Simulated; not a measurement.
LuAs under changes of volume

One of the cells (22.863 Å³/atom); the others are scaled copies at fixed shape and fractional positions:

```xyz
2
Lattice="0.0000 2.8382 2.8382 2.8382 0.0000 2.8382 2.8382 2.8382 0.0000" Properties=species:S:1:pos:R:3 pbc="T T T"
Lu    2.8382    2.8382    2.8382
As    0.0000    0.0000    0.0000
```

The cell is a database's computed one.

```yaml
Program: an electronic-structure code
Functional: PBEsol
Potentials_or_basis: all-electron LAPW, scalar-relativistic
Cutoff: 265 eV (chosen from the basis error)
Basis_error_allowed: 0.0005 eV/atom
k_mesh: 8 × 8 × 8
Occupations: fermi-dirac, width 0.05 eV
Spin: no spin polarisation
```

| volume (Å³/atom) | energy over the lowest point (meV/atom) | pressure (GPa) |
| --- | --- | --- |
| 21.491 | 4.29 | 2.5 |
| 21.948 | 0.00 | 0.5 |
| 22.405 | ? | ? |
| 22.863 | 6.77 | -2.8 |
| 23.320 | 16.85 | -4.2 |
| 23.777 | 30.83 | -5.5 |
| 24.234 | 48.30 | -6.7 |

Problem. What does the run at 22.405 Å³/atom give?

Solution. Energy over the lowest point 1.00 meV/atom; pressure -1.2 GPa.

Worked out: A Birch-Murnaghan fit of order 3 (a polynomial in V^(-2/3)) to the other rows has its minimum at 22.08 Å³/atom with B0 = V·E''(V) = 87 GPa and B' = 4.0. It gives 0.99 meV/atom at 22.405 Å³/atom, against the run's 1.00, and -dE/dV = -1.2 GPa, against -1.2.

Energies are extrapolated to zero smearing.

The runs don't all hold the same shells in valence.

Timing: 7 timed runs behind this (PBEsol single point; inputs of 2 atoms) took 13 to 15 s of wall time each (median 14 s), on one thread of Arm Neoverse V1. Launch command: `dft run input.yaml --threads 1 --pin off --max-ram 3072MiB --backend cpu --events-out ev --progress --plain --runs-dir out`. The hosts were shared with other jobs. The program was a development build.
